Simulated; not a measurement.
Crystal: TiNCl.

```
Ti Cl N
1.0
     3.25800    0.00000    0.00000
     0.00000    3.93700    0.00000
     0.00000    0.00000    7.80300
Ti Cl N
2 2 2
Direct
  0.50000 0.00000 0.90000
  0.00000 0.50000 0.10000
  0.00000 0.00000 0.67000
  0.50000 0.50000 0.33000
  0.00000 0.00000 0.05000
  0.50000 0.50000 0.95000
```

Base run:

- Program: an electronic-structure code
- Functional: PBE
- Potentials or basis: built-in PAW
- Cutoff: 420 eV (not typed: the program's choice for these potentials)
- k mesh: 8 × 7 × 4
- Occupations: fermi-dirac, width 0.05 eV
- Spin: no spin polarisation

Its results: band gap on the k mesh 0.61 eV, direct; pressure 2.4 GPa; largest force 0.521 eV/Å.

Task: The run is repeated on the same cell with these changes: functional from PBE to PBEsol. What comes out?

Result: Band gap on the k mesh 0.56 eV, direct; pressure -1.6 GPa; largest force 0.675 eV/Å.

PBEsol binds more tightly than PBE, so the same cell stands under less pressure.

Caveats: the PAW data sets come from PBE, with cores solved anew for the run's functional, which leaves a small shift of forces and pressure (some runs).

Wall-clock times with 6 atoms in the input: PBE band structure, 32 s; PBEsol band structure, 35 s. They ran on 2 threads of Intel Xeon at 2.5 GHz (Skylake/Cascade Lake). Each time covers all that its run computed. The hosts were shared, so the times are rough. The program was a development build.
